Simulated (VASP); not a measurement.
Write the native input for VASP 6.6.1 that does the following.

| Quantity | Value |
| --- | --- |
| Task | single point |
| Functional | PBEsol |
| Potentials or basis | VASP PAW PBE potentials, release 64 (B, P) |
| Cutoff | 520 eV |
| k mesh | 12 × 12 × 6 |
| Occupations | gaussian, width 0.05 eV |
| Spin | no spin polarisation |
| Dipole correction | no |
| Further INCAR settings | ALGO = Normal; EDIFF = 1e-07; NBANDS = 16 |

The structure of BP lies in POSCAR:

```
BP
1.0
    3.1789465825      0.0000000000      0.0000000000
   -1.5894732913      2.7530484977      0.0000000000
    0.0000000000      0.0000000000      5.2749515351
B P
2 2
Direct
    0.6666666667      0.3333333333      0.5004724161
    0.3333333333      0.6666666667      0.0004724161
    0.6666666667      0.3333333333      0.8745275839
    0.3333333333      0.6666666667      0.3745275839
```

Measurements of this composition are mostly on another form, of space group No. 216.

One way to write it, as run:

INCAR

```
PREC = Accurate ; ENCUT = 520
EDIFF = 1E-7 ; ISMEAR = 0
SIGMA = 0.05 ; LREAL = False
LASPH = True ; NELM = 100
ALGO = Normal ; ISIF = 2
LWAVE = False ; LCHARG = False
GGA = PS ; NBANDS = 16
```

KPOINTS

```
Automatic mesh
0
Gamma
  12 12 6
```

Potentials or basis: VASP PAW PBE potentials, release 64 (B, P).

The run is started by

```bash
$ cat potpaw_PBE.64/B/POTCAR potpaw_PBE.64/P/POTCAR > POTCAR
$ mpirun -np 1 vasp_std > vasp.out
```

It gave:

- Pressure: 0.1 GPa
- Band gap on the k mesh: 0.81 eV, indirect (least direct gap 2.68 eV)

Caveat: the PAW data sets were made with another functional, which shifts forces and pressure a little.

Wall time 18 s on 1 thread of Intel(R) Xeon(R) 6975P-C (Granite Rapids) (shared host), peak memory 0.18 GiB.
